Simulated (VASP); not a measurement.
GdIn:

```
Gd In
1.0
     3.79966    0.00000    0.00000
     0.00000    3.79966    0.00000
     0.00000    0.00000    3.79966
Gd In
1 1
Direct
  0.00000 0.00000 0.00000
  0.50000 0.50000 0.50000
```

The cell comes from a database or a generator and needn't be the stable form of this composition.

Base run:

- Program: VASP 6.6.1
- Functional: LDA
- Potentials or basis: VASP PAW PBE potentials, release 64 (Gd, In_d)
- Cutoff: 520 eV
- k mesh: 9 × 9 × 9
- Occupations: fermi-dirac, width 0.05 eV
- Spin: collinear spin, typed start
- Starting moments: [7.0, 0.0] μB

Its results: band gap on the k mesh none (metal or under the smearing width); pressure -4.5 GPa; net moment 7.13 μB per cell; site moments Gd +6.79; In -0.02 μB.

**Question.** The run is repeated on the same cell with these changes: functional from LDA to PBE. What comes out?

**Answer.** Band gap on the k mesh none (metal or under the smearing width); pressure 0.6 GPa; net moment 7.21 μB per cell; site moments Gd +6.84; In -0.04 μB.

PBE binds less tightly than LDA, so the same cell stands under more pressure.

Caveats: spin-orbit coupling is left out, which moves the levels of the heavy elements; without U or exact exchange the f levels are misplaced, which can shift volumes; the PAW data sets were made with another functional, which shifts forces and pressure a little (some runs).

Wall time of the runs with 2 atoms in the input: LDA single point, 75 s; PBE single point, 2 min. They ran on one MPI rank of AMD EPYC 9R45 (Zen 5). Launch command: `mpirun -np 1 vasp_std > vasp.out`. The times give a sense of scale, and aren't a controlled comparison. The hosts were shared with other jobs, which can slow a run.
